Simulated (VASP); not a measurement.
Input of a VASP 6.6.1 run:

Contents of INCAR:

```
SYSTEM = Si2N2O
PREC = Accurate ; ENCUT = 900
EDIFF = 1E-7 ; ISMEAR = 0
SIGMA = 0.02 ; LREAL = .False.
LASPH = .True. ; NELM = 80
ALGO = Normal ; ISIF = 2
LWAVE = .False. ; LCHARG = .False.
GGA = PS
```

Contents of KPOINTS:

```
Automatic mesh
0
Gamma
  4 4 4
  0 0 0
```

The input POSCAR:

```
Si2N2O
1.0
    4.4640200000     -2.7596800000      0.0000000000
    4.4640200000      2.7596800000      0.0000000000
    0.0000000000      0.0000000000      4.8669700000
Si N O
4 4 2
Direct
    0.0260900000      0.3274600000      0.2710200000
    0.9739100000      0.6725400000      0.7710200000
    0.3274600000      0.0260900000      0.7710200000
    0.6725400000      0.9739100000      0.2710200000
    0.0944900000      0.3425100000      0.6160400000
    0.9055100000      0.6574900000      0.1160400000
    0.3425100000      0.0944900000      0.1160400000
    0.6574900000      0.9055100000      0.6160400000
    0.7890900000      0.2109100000      0.2186000000
    0.2109100000      0.7890900000      0.7186000000
```

Potentials or basis: VASP PAW PBE potentials, release 64 (Si, N_h, O_h).

Command:

```sh
$ cat potpaw_PBE.64/Si/POTCAR potpaw_PBE.64/N_h/POTCAR potpaw_PBE.64/O_h/POTCAR > POTCAR
$ mpirun -np 1 vasp_std > vasp.out
```

Predict the largest force.

0.031 eV/Å.

Predict the pressure.

-0.2 GPa.

Stress tensor (GPa, compression positive):
```
-0.31  0.00  0.00
 0.00 -0.03  0.00
 0.00  0.00 -0.13
```

Caveat: the cutoff is under 1.25 times the usual one of these potentials, so pressure, stress and relaxed cells hold a basis-set (Pulay) error; the PAW data sets were made with another functional, which shifts forces and pressure a little.

Time and hardware: the PBEsol single point behind this (10 atoms in its input) needed 1.7 min (wall time) on one MPI rank of Intel Xeon 6975P-C (Granite Rapids). The host was shared with other jobs, which can slow a run.
